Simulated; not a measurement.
Starting structure of a cell relaxation (symmetry kept):

```cif
data_structure
_symmetry_space_group_name_H-M 'P 1'
_symmetry_Int_Tables_number 1
_cell_length_a 4.2463
_cell_length_b 4.2463
_cell_length_c 4.2463
_cell_angle_alpha 90.000
_cell_angle_beta 90.000
_cell_angle_gamma 90.000
_cell_volume 76.56
loop_
_atom_site_label
_atom_site_type_symbol
_atom_site_fract_x
_atom_site_fract_y
_atom_site_fract_z
_atom_site_occupancy
Ti1 Ti 0.50000 0.50000 0.00000 1
Ti2 Ti 0.50000 0.00000 0.50000 1
Ti3 Ti 0.00000 0.50000 0.50000 1
In1 In 0.00000 0.00000 0.00000 1
C1 C 0.50000 0.50000 0.50000 1
```

All numbers below come from an electronic-structure code, DFT PBE+D3(BJ), scalar-relativistic, plane waves, PAW.

Settings: cutoff 420 eV, Γ-centred mesh 8×8×8 on the computed 5-atom cell, Gaussian smearing of 0.10 eV; no spin polarisation.

What does it relax to?

The volume decreases by 0.54 Å³/atom to 14.77 Å³/atom, and the energy falls by 9.4 meV/atom. Final structure:
```cif
data_structure
_symmetry_space_group_name_H-M 'Pm-3m'
_symmetry_Int_Tables_number 221
_cell_length_a 4.1953
_cell_length_b 4.1953
_cell_length_c 4.1953
_cell_angle_alpha 90.000
_cell_angle_beta 90.000
_cell_angle_gamma 90.000
_cell_volume 73.84
loop_
_atom_site_label
_atom_site_type_symbol
_atom_site_symmetry_multiplicity
_atom_site_Wyckoff_symbol
_atom_site_fract_x
_atom_site_fract_y
_atom_site_fract_z
_atom_site_occupancy
Ti1 Ti 3 c 0.50000 0.50000 0.00000 1
In1 In 1 a 0.00000 0.00000 0.00000 1
C1 C 1 b 0.50000 0.50000 0.50000 1
```

The PBE+D3(BJ) cell relaxation behind this (5 atoms in its input) took 26 s of wall time on one thread (processor not recorded). The program was a development build.
